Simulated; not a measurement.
## Relaxation of Mo$_{5}$W

Method: DFT PBE, scalar-relativistic, plane waves, PAW. Run with 420 eV cutoff, 12×12×8 k-mesh, Gaussian smearing of 0.10 eV, no spin polarisation.

What was changed: 5 of 6 W sites taken by Mo, cell and atoms relaxed.

Spin–orbit coupling is left out, which can shift energies with elements as heavy as these.

Command:

```bash
dft run input.yaml --threads 1 --pin off --max-ram 2560MiB --backend cpu --events-out ev --progress --plain --runs-dir out
```

Input:

```yaml
crystal:
  lattice:
    - [0.0, 3.164292997, -3.164292997]
    - [3.164292997, -3.164292997, 0.0]
    - [-3.164292997, -3.164292997, -3.164292997]
  atoms:
    - { symbol: Mo, position: [0.6666666667, 0.3333333333, 0.8333333333] }
    - { symbol: Mo, position: [0.3333333333, 0.6666666667, 0.6666666667] }
    - { symbol: W, position: [0.0, 0.0, 0.5] }
    - { symbol: Mo, position: [0.6666666667, 0.3333333333, 0.3333333333] }
    - { symbol: Mo, position: [0.3333333333, 0.6666666667, 0.1666666667] }
    - { symbol: Mo, position: [0.0, 0.0, 0.0] }
basis:
  ecutwfc: 420
kpoints:
  mp_grid: { grid: [12, 12, 8] }
hamiltonian:
  xc: pbe
scf:
  occupations: { method: gaussian, width: 0.1 }
output:
  forces: true
  stress: true
  eigenvalues: true
relax:
  adjacent_minimum: "off"
  f_tol: 0.015
  max_steps: 60
  cell: { stress_tol: 0.15 }
```

F is the free energy. Steps run on the plane waves of an earlier cell, but the last one, and at times one on the way, on a freshly chosen basis, so a repeated geometry can differ a little in energy.

Steps:

| step | F − F(1) (eV) | largest force component (eV/Å) | V (Å³/atom) | P (GPa) |
| --- | --- | --- | --- | --- |
| 1 | 0.0000 | 0.032 | 15.842 | 0.08 |
| 2 | 0.0029 | 0.099 | 15.858 | -0.21 |
| 3 | -0.0004 | 0.000 | 15.846 | 0.00 |
| 4 | -0.0004 | 0.000 | 15.846 | 0.00 |

Relaxed structure:

```xyz
6
Lattice="0.0000 3.1651 -3.1651 3.1651 -3.1651 0.0000 -3.1636 -3.1636 -3.1636" Properties=species:S:1:pos:R:3 pbc="T T T"
Mo   -1.5795   -1.5795   -4.7446
Mo   -0.0010   -3.1661   -3.1661
W    -1.5818   -1.5818   -1.5818
Mo    0.0025    0.0025   -3.1626
Mo    1.5810   -1.5841   -1.5841
Mo    0.0000    0.0000    0.0000
```

It takes space group P-3m1 (No. 164, trigonal). Conventional cell: a = 4.476 Å, b = 4.476 Å, c = 5.479 Å, α = 90.00°, β = 90.00°, γ = 120.00°. Around Mo (site symmetry 3m) lie 8 Mo at 2.74 Å. Mo (site symmetry 3m) is surrounded by 5 Mo at 2.74 Å and 3 W at 2.74 Å. Around W (site symmetry -3m) lie 8 Mo at 2.74 Å. Mo (site symmetry -3m) has 2 W at 2.74 Å and 6 Mo at 2.74 Å as nearest neighbours.

The run converged. Time: 2.5 min on 1 thread of Arm Neoverse V2 (shared host), peak memory 0.68 GiB.